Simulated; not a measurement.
Here is a calculation.

The input input.yaml:

```yaml
crystal:
  lattice:
    - [4.418622, -3.326762, 0.0]
    - [4.418622, 3.326762, 0.0]
    - [-4.175894, 0.0, 4.459733]
  atoms:
    - { symbol: Ta, position: [0.794734, 0.768067, 0.880912] }
    - { symbol: Ta, position: [0.231933, 0.205266, 0.119088] }
    - { symbol: O, position: [0.016837, 0.502783, 0.031111] }
    - { symbol: O, position: [0.107214, 0.082077, 0.273689] }
    - { symbol: O, position: [0.917923, 0.892786, 0.726311] }
    - { symbol: O, position: [0.497217, 0.983163, 0.968889] }
    - { symbol: O, position: [0.54314, 0.45686, 0.5] }
hamiltonian:
  xc: pbesol
  pseudopotentials: { kind: paw }
  dispersion: d3bj
kpoints:
  mp_grid: { grid: [6, 6, 6] }
scf:
  occupations: { method: fermi_dirac, width: 0.05 }
output:
  forces: true
  stress: true
  eigenvalues: true
  write_density: true
  write_potential: true
  elf: true
  volumetric_format: npy
relax:
  f_tol: 0.01
  max_steps: 40
  cell: { stress_tol: 0.05 }
```

Potentials or basis: built-in PAW.

Launch:

```console
$ dft run input.yaml --threads 4 --pin off --max-ram 11264MiB --backend cpu --events-out ev --progress --plain --runs-dir out
```

(1) What does it give for the relaxed cell?

(2) Predict the space group after relaxing (to 0.05 Å).

(3) Predict the band gap on the k mesh.

## Answers

(1) a = 5.369 Å, b = 5.369 Å, c = 5.284 Å, α = 118.69°, β = 118.69°, γ = 79.34°.

(2) C2/m (No. 12).

(3) 3.08 eV, indirect (least direct gap 3.22 eV).

Caveat: the plane-wave basis is chosen anew once the cell has moved, so the energies of steps on either side of that aren't comparable; spin-orbit coupling is left out, which moves the levels of the heavy elements.

The PBEsol+D3(BJ) cell relaxation behind this (7 atoms in its input) needed 2.1 min of wall time on 4 threads of Arm Neoverse V2, with a peak memory of 0.59 GiB. The host was shared, and the program was a development build.
